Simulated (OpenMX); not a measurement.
# InPd (P1) in OpenMX: convergence with criterion, part 3 of 3

OpenMX 3.8.5. The steps go on from the part before.

### Step 9. With criterion 1.0e-10

Input file InPd.dat:

```
System.CurrrentDirectory             ./
System.Name                          InPd
DATA.PATH                            ./DFT_DATA13
level.of.stdout                      1
level.of.fileout                     0
Species.Number                       2
<Definition.of.Atomic.Species
  In  In7.0-s3p2d1           In_PBE13
  Pd  Pd7.0-s3p2d1           Pd_PBE13
Definition.of.Atomic.Species>

Atoms.Number                         2
Atoms.SpeciesAndCoordinates.Unit     Ang
<Atoms.SpeciesAndCoordinates
    1  In   -0.0002715664   -0.0008376025    0.0024277385   6.500  6.500
    2  Pd    1.6178488672    1.6384715569    1.6450349578   8.000  8.000
Atoms.SpeciesAndCoordinates>

Atoms.UnitVectors.Unit               Ang
<Atoms.UnitVectors
     3.2718847800    0.0000000000    0.0000000000
     0.0000000000    3.2718847800    0.0000000000
     0.0000000000    0.0000000000    3.2718847800
Atoms.UnitVectors>

scf.XcType                           GGA-PBE
scf.SpinPolarization                 off
scf.ElectronicTemperature            580.226
scf.energycutoff                     500.0
scf.maxIter                          100
scf.EigenvalueSolver                 band
scf.Kgrid                            7 7 7
scf.Mixing.Type                      rmm-diisk
scf.Init.Mixing.Weight               0.05
scf.Min.Mixing.Weight                0.001
scf.Max.Mixing.Weight                0.3
scf.Mixing.History                   25
scf.Mixing.StartPulay                8
scf.criterion                        1.0e-10
scf.stress.tensor                    on
MD.Type                              nomd
```

Changes to InPd.std since step 8:

```diff
@@ -104,3 +104,3 @@
 <DFT>  Uele   =  -22.249989198175  dUele     =   1.000000000000
-<DFT>  NormRD =    1.000000000000  Criterion =   0.000000001000
+<DFT>  NormRD =    1.000000000000  Criterion =   0.000000000100
 
@@ -117,3 +117,3 @@
 <DFT>  Uele   =  -22.298867050992  dUele     =   0.048877852817
-<DFT>  NormRD =    0.764893936462  Criterion =   0.000000001000
+<DFT>  NormRD =    0.764893936462  Criterion =   0.000000000100
 
@@ -130,3 +130,3 @@
 <DFT>  Uele   =  -22.402495993336  dUele     =   0.103628942344
-<DFT>  NormRD =    0.646046885726  Criterion =   0.000000001000
+<DFT>  NormRD =    0.646046885726  Criterion =   0.000000000100
 
@@ -143,3 +143,3 @@
 <DFT>  Uele   =  -22.614219571292  dUele     =   0.211723577956
-<DFT>  NormRD =    0.403569738178  Criterion =   0.000000001000
+<DFT>  NormRD =    0.403569738178  Criterion =   0.000000000100
 
@@ -158,3 +158,3 @@
 <DFT>  Uele   =  -22.938335121669  dUele     =   0.000000001206
-<DFT>  NormRD =    0.000000000356  Criterion =   0.000000001000
+<DFT>  NormRD =    0.000000000356  Criterion =   0.000000000100
 
@@ -171,3 +171,3 @@
 <DFT>  Uele   =  -22.938335121758  dUele     =   0.000000000089
-<DFT>  NormRD =    0.000000000039  Criterion =   0.000000001000
+<DFT>  NormRD =    0.000000000039  Criterion =   0.000000000100
 <MD= 1>  Force calculation
```

Potentials or basis: OpenMX 2013 PBE set, In7.0-s3p2d1, Pd7.0-s3p2d1, grid cutoff 500 Ry.

On the command line:

```console
$ openmx InPd.dat -nt 1 > InPd.std
```

InPd.out:

```text
Required cutoff energy (Ryd) for 3D-grids = 500.0000
      Used cutoff energy (Ryd) for 3D-grids = 522.7946, 522.7946, 522.7946
  Num. of grids of a-, b-, and c-axes = 45, 45, 45

  Num.Grid1.    45
  Num.Grid2.    45
  Num.Grid3.    45

  Cell_Volume =    236.368996740490 (Bohr^3)
  GridVol     =      0.002593898455 (Bohr^3)
  Cell vectors (bohr) of the grid cell (gtv)
    gtv_a =  0.137399237787,  0.000000000000,  0.000000000000
    gtv_b =  0.000000000000,  0.137399237787,  0.000000000000
    gtv_c =  0.000000000000,  0.000000000000,  0.137399237787
    |gtv_a| =  0.137399237787
    |gtv_b| =  0.137399237787
    |gtv_c| =  0.137399237787

***********************************************************

***********************************************************
                  SCF history at MD= 1
***********************************************************

   SCF=   1  NormRD=  1.000000000000  Uele= -22.249989198175
   SCF=   2  NormRD=  0.764893936462  Uele= -22.298867050992
   SCF=   3  NormRD=  0.646046885726  Uele= -22.402495993336
   SCF=   4  NormRD=  0.403569738178  Uele= -22.614219571292
   SCF=   5  NormRD=  0.260351903494  Uele= -22.735073271015
   SCF=   6  NormRD=  0.168757091615  Uele= -22.810233206677
   SCF=   7  NormRD=  0.109560354352  Uele= -22.857686379015
   SCF=   8  NormRD=  0.071305080304  Uele= -22.887615627224
   SCF=   9  NormRD=  0.003092094871  Uele= -22.939400146456
   SCF=  10  NormRD=  0.000756074865  Uele= -22.937980727301
   SCF=  11  NormRD=  0.000162187811  Uele= -22.938377267396
   SCF=  12  NormRD=  0.000006620475  Uele= -22.938337312101
   SCF=  13  NormRD=  0.000001427173  Uele= -22.938335253580
   SCF=  14  NormRD=  0.000000099055  Uele= -22.938335096268
   SCF=  15  NormRD=  0.000000016466  Uele= -22.938335117355
   SCF=  16  NormRD=  0.000000005078  Uele= -22.938335120462
   SCF=  17  NormRD=  0.000000000356  Uele= -22.938335121669
   SCF=  18  NormRD=  0.000000000039  Uele= -22.938335121758

***********************************************************
        Total energy (Hartree) at MD = 1
***********************************************************

  Uele.        -22.938335121758

  Ukin.         87.519353684517
  UH0.       -2431.423582091362
  UH1.           0.009365366132
  Una.         -69.684244162097
  Unl.         -15.186526907069
  Uxc0.        -12.029315058039
  Uxc1.        -12.029315058039
  Ucore.      2296.649443214199
  Uhub.          0.000000000000
  Ucs.           0.000000000000
  Uzs.           0.000000000000
  Uzo.           0.000000000000
  Uef.           0.000000000000
  UvdW           0.000000000000
  Utot.       -156.174821011757

  Note:
[... 19 lines left out ...]
  (see also PRB 72, 045121(2005) for the energy contributions)

  Chemical potential (Hartree)      -0.152789696966

***********************************************************
           Eigenvalues (Hartree) of SCF KS-eq.
***********************************************************

   Chemical Potential (Hatree) =  -0.15278969696580
   Number of States            =  29.00000000000001
   Eigenvalues
              Up-spin           Down-spin

   kloop=0
   k1=  -0.42857 k2=  -0.42857 k3=  -0.42857

    1   -2.01624938333403  -2.01624938333403
    2   -2.01620227627965  -2.01620227627965
    3   -2.01619678606598  -2.01619678606598
    4   -0.70907180027276  -0.70907180027276
    5   -0.70863930040625  -0.70863930040625
    6   -0.70863447741717  -0.70863447741717
[... 13 lines left out ...]
   20    0.05457960962016   0.05457960962016
   21    0.09235403165879   0.09235403165879
   [... 7 higher levels ...]

   kloop=1
   k1=  -0.42857 k2=  -0.42857 k3=  -0.28571

    1   -2.01607241131252  -2.01607241131252
    2   -2.01603603813711  -2.01603603813711
    3   -2.01549724249615  -2.01549724249615
    4   -0.70981139457873  -0.70981139457873
    5   -0.70711945128504  -0.70711945128504
    6   -0.70710589675802  -0.70710589675802
[... 13 lines left out ...]
   20    0.16767130626458   0.16767130626458
   21    0.19249422188136   0.19249422188136
   [... 7 higher levels ...]

   [... 169 further k-points ...]

   kloop=171
   k1=   0.00000 k2=  -0.00000 k3=   0.00000

    1   -2.01382336289326  -2.01382336289326
    2   -2.01382103371412  -2.01382103371412
    3   -2.01381715896774  -2.01381715896774
    4   -0.71520884759369  -0.71520884759369
    5   -0.71520598058574  -0.71520598058574
    6   -0.69967308951461  -0.69967308951461
[... 13 lines left out ...]
   20    0.70442083483016   0.70442083483016
   21    0.70458267515691   0.70458267515691
   [... 7 higher levels ...]

***********************************************************
                   Mulliken populations
***********************************************************

  Total spin moment (muB)   0.000000000

                    Up spin      Down spin     Sum           Diff
      1   In      6.343469504  6.343469504  12.686939007   0.000000000
      2   Pd      8.156530496  8.156530496  16.313060993   0.000000000

 Sum of MulP: up   =    14.50000 down          =    14.50000
              total=    29.00000 ideal(neutral)=    29.00000

  Decomposed Mulliken populations

    1   In          Up spin      Down spin     Sum           Diff
            multiple
  s           0    0.656024599  0.656024599   1.312049197   0.000000000
   sum over m      0.656024599  0.656024599   1.312049197   0.000000000
  s           1   -0.008458736 -0.008458736  -0.016917472   0.000000000
   sum over m     -0.008458736 -0.008458736  -0.016917472   0.000000000
  s           2    0.001681487  0.001681487   0.003362973   0.000000000
   sum over m      0.001681487  0.001681487   0.003362973   0.000000000
   sum over m+mul  0.649247349  0.649247349   1.298494698   0.000000000
  px          0    0.252073285  0.252073285   0.504146571   0.000000000
  py          0    0.252072079  0.252072079   0.504144157   0.000000000
  pz          0    0.252072093  0.252072093   0.504144186   0.000000000
   sum over m      0.756217457  0.756217457   1.512434914   0.000000000
  px          1   -0.016471422 -0.016471422  -0.032942844   0.000000000
  py          1   -0.016471333 -0.016471333  -0.032942665   0.000000000
  pz          1   -0.016471571 -0.016471571  -0.032943141   0.000000000
   sum over m     -0.049414325 -0.049414325  -0.098828651   0.000000000
   sum over m+mul  0.706803132  0.706803132   1.413606263   0.000000000
  d3z^2-r^2   0    0.998982651  0.998982651   1.997965302   0.000000000
  dx^2-y^2    0    0.998982170  0.998982170   1.997964340   0.000000000
  dxy         0    0.996485496  0.996485496   1.992970992   0.000000000
  dxz         0    0.996485852  0.996485852   1.992971705   0.000000000
  dyz         0    0.996482854  0.996482854   1.992965707   0.000000000
   sum over m      4.987419023  4.987419023   9.974838045   0.000000000
   sum over m+mul  4.987419023  4.987419023   9.974838045   0.000000000

    2   Pd          Up spin      Down spin     Sum           Diff
            multiple
  s           0    0.260866381  0.260866381   0.521732763   0.000000000
   sum over m      0.260866381  0.260866381   0.521732763   0.000000000
  s           1   -0.026485549 -0.026485549  -0.052971098   0.000000000
   sum over m     -0.026485549 -0.026485549  -0.052971098   0.000000000
  s           2    0.005600516  0.005600516   0.011201032   0.000000000
   sum over m      0.005600516  0.005600516   0.011201032   0.000000000
   sum over m+mul  0.239981348  0.239981348   0.479962696   0.000000000
  px          0    0.998696894  0.998696894   1.997393787   0.000000000
  py          0    0.998697130  0.998697130   1.997394260   0.000000000
  pz          0    0.998697148  0.998697148   1.997394295   0.000000000
   sum over m      2.996091171  2.996091171   5.992182343   0.000000000
  px          1    0.074474490  0.074474490   0.148948981   0.000000000
  py          1    0.074473430  0.074473430   0.148946861   0.000000000
  pz          1    0.074473592  0.074473592   0.148947185   0.000000000
   sum over m      0.223421513  0.223421513   0.446843026   0.000000000
   sum over m+mul  3.219512685  3.219512685   6.439025369   0.000000000
  d3z^2-r^2   0    0.957694897  0.957694897   1.915389794   0.000000000
  dx^2-y^2    0    0.957692707  0.957692707   1.915385414   0.000000000
  dxy         0    0.927222424  0.927222424   1.854444848   0.000000000
  dxz         0    0.927225006  0.927225006   1.854450011   0.000000000
  dyz         0    0.927201430  0.927201430   1.854402860   0.000000000
   sum over m      4.697036464  4.697036464   9.394072927   0.000000000
   sum over m+mul  4.697036464  4.697036464   9.394072927   0.000000000

***********************************************************
       xyz-coordinates (Ang) and forces (Hartree/Bohr)
***********************************************************

<coordinates.forces
  2
    1    In    -0.00027  -0.00084   0.00243  -0.001699100632  0.000405086167  0.000722167611
    2    Pd     1.61785   1.63847   1.64503   0.001900384244 -0.000365659764 -0.000547050850
coordinates.forces>

***********************************************************
       Fractional coordinates of the final structure
***********************************************************

     1     In     0.99991700001123   0.99974400000112   0.00074199999793
     2     Pd     0.49447000001021   0.50077299998932   0.50277899999889
```

Wall time 75 s (1 thread of Arm Neoverse V2, shared host); peak memory 0.91 GiB.

Results:

| Item | Value |
| --- | --- |
| Free energy | -4249.7411 eV |
| Pressure | 6.3 GPa |
| Largest force | 0.103 eV/Å |
| Band gap on the k mesh | none (metal or under the smearing width) |
| Mulliken charges | In +0.31; Pd -0.31 e |

### Step 10. Result

```csv
criterion,"energy less the tightest run, at zero smearing (meV/atom)",SCF cycles,CPU time (s),peak memory (GiB)
1.0e-3,0.19,11,58,0.91
1.0e-4,0.00,12,60,0.91
1.0e-5,0.00,13,63,0.91
1.0e-6,0.00,14,65,0.91
1.0e-7,0.00,15,67,0.91
1.0e-8,0.00,16,70,0.91
1.0e-9,0.00,18,75,0.91
1.0e-10,0.00,18,75,0.91
```

Against the tightest run, the energy stays within 1 meV/atom from 1.0e-3 on. The tightest run that finished is the yardstick and may itself not be fully converged.

Caveats: the basis of atomic orbitals isn't converged, which shifts pressures, moduli and gaps.
